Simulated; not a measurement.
## CoCl2: does the functional change the magnetic order?

```
CELL_PARAMETERS angstrom
1.77650 1.02566 5.78633
-1.77650 1.02566 5.78633
0.00000 -4.10265 11.57267
ATOMIC_POSITIONS crystal
Co 0.00000 0.00000 0.00000
Cl 0.58913 0.58913 0.29457
Cl 0.41087 0.41087 0.20543
Co 0.00000 0.00000 0.50000
Cl 0.58913 0.58913 0.79457
Cl 0.41087 0.41087 0.70543
```

The same starts (parallel, antiparallel patterns that fit this cell, and no moments) were run with plane-wave PAW DFT (atoms fixed, collinear spin, no spin-orbit coupling; 7×7×4 Γ-centred mesh, fermi-dirac occupations of width 0.050 eV) at these levels: r2SCAN, 500 eV; r2SCAN with U_eff = 3.0 eV on Co d (all-electron-ortho-atomic projectors), 500 eV.

Question: How do order, exchange and moments depend on the level?

Answer: The runs give, at zero smearing:

```csv
level,lowest state,mean moment on Co (μB),parallel less best compensated antiparallel (meV per Co),gain over no moments (meV per Co)
r2SCAN,parallel moments,2.61,-10,1590
r2SCAN + U,parallel moments,2.69,-5,2577
```

Site moments are taken in small spheres that don't touch (radius about 0.4 of the atom's shortest bond), so those of the magnetic atoms read low. Both levels favour parallel moments: the difference runs from -10 to -5 meV per Co.

The cell is that of a Crystallography Open Database entry, unchanged but doubled along one cell vector so that moments can oppose.

Caveats: only orders that fit this cell were tried, so the true order may need a larger cell or canted moments; atoms and cell are held at the entry's values; differences under about 5 meV per magnetic atom weren't tested against a denser mesh or another U, and are taken as unresolved; the U is a value in common use, not computed for this crystal; the state without moments isn't the paramagnet, so the last column is no ordering energy, and a U inflates it; the nearest magnetic atoms form triangles, which frustrates antiparallel coupling, so the true order may be non-collinear or need another cell.
